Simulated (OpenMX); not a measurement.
## TiSe2 under changes of volume

One of the cells (21.671 Å³/atom); the others are scaled copies at fixed shape and fractional positions:

```
Se Ti
1.0
     3.53600    0.00000    0.00000
    -1.76800    3.06227    0.00000
     0.00000    0.00000    6.00400
Se Ti
2 1
Direct
  0.66667 0.33333 0.74480
  0.33333 0.66667 0.25520
  0.00000 0.00000 0.00000
```

| Quantity | Value |
| --- | --- |
| Program | OpenMX 3.8.5 |
| Functional | PBE |
| Potentials or basis | OpenMX 2013 PBE set, Se7.0-s3p2d1, Ti7.0-s2p2d1, fixed grid of 36 × 36 × 72 points |
| k mesh | 9 × 9 × 5 |
| Occupations | fermi-dirac, width 0.05 eV |
| Spin | no spin polarisation |

```csv
volume (Å³/atom),energy over the lowest point (meV/atom),largest force (eV/Å)
20.371,27.79,0.933
20.804,?,?
21.237,4.00,0.450
21.671,0.00,0.233
22.104,0.62,0.035
22.538,5.39,0.150
22.971,13.92,0.324
```

Problem. What does the run at 20.804 Å³/atom give?

Solution. Energy over the lowest point 13.10 meV/atom; largest force 0.682 eV/Å.

Worked out: A Birch-Murnaghan fit of order 3 (a polynomial in V^(-2/3)) to the other rows has its minimum at 21.83 Å³/atom with B0 = V·E''(V) = 83 GPa and B' = 4.1 at fixed shape and positions, which overstates the stiffness. It gives 13.08 meV/atom at 20.804 Å³/atom, against the run's 13.10.

Energies are extrapolated to zero smearing.

Caveats: the transition metal has a single d function, too few for pressures, volumes and moments; this functional lacks dispersion, which binds the layers, so the pressure and a relaxed spacing across them are unreliable; the basis of atomic orbitals isn't converged, which shifts pressures, moduli and gaps.

Run times: 7 timed runs behind this (PBE single point; inputs of 3 atoms) took 61 to 69 s of wall time each (median 66 s), on one thread of Arm Neoverse V1. Launch command: `openmx TiSe2.dat -nt 1 > TiSe2.std`. The hosts were shared with other jobs, which can slow a run.
